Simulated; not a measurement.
GaN: C on a N site

The calculation used an electronic-structure code, DFT r2SCAN, scalar-relativistic, plane waves, PAW. Run with 500 eV cutoff, 2×2×2 k-mesh, shifted by half a step, Gaussian smearing of 0.01 eV, collinear spin in charge 0 alone.

Host crystal, relaxed:

```
Ga N
1.0
     3.18310    0.00000    0.00000
    -1.59155    2.75664    0.00000
     0.00000    0.00000    5.18358
Ga N
2 2
Direct
  0.66667 0.33333 0.49911
  0.33333 0.66667 0.99911
  0.66667 0.33333 0.87589
  0.33333 0.66667 0.37589
```

Supercell of 36 atoms, rows in host cell vectors: 1 2 1; -2 -1 1; 1 -1 1. Atoms relax at the host's cell from a start displaced at random by 0.06 Å near the defect, so other minima may exist. The cell is small, so energies carry finite-size errors of tenths of an eV. The host's Kohn–Sham gap is 2.35 eV. Atoms are taken from and returned to the elements' standard states. Charged cells are corrected for image charges with the computed static dielectric tensor (mean 9.9) and aligned with the host's potential at far atoms (alignment terms reach 0.02 eV; the program doubts the alignment in some charges, where it is up to 0.02 eV). No band-filling term is added, and the Fermi level counts from the host's valence band top.

With moments and this functional the run may sit in a state above the lowest one.

Defect: C on a N site set at (0.667, 0.333, 0.876) of the host cell. Before relaxation its nearest neighbours are 4 Ga at 1.95 Å.

```tsv
charge	E_f at the valence band top (eV)	over the neutral state (eV)	moment (μB)	largest move (Å)	atoms near the site
0	3.81	0.00	1.00	0.03	1 Ga at 1.94 Å, 2 Ga at 1.96 Å, 1 Ga at 1.98 Å
-1	4.33	0.52	0.00	0.03	3 Ga at 1.92 Å, 1 Ga at 1.93 Å
```

Among the charges computed the stable one is 0 at the valence band top, changing to -1 at 0.52 eV.

Cost: 3 runs of about 69 core-minutes in all, on Intel Xeon Processor @ 2.50GHz (Skylake/Cascade Lake) (shared hosts).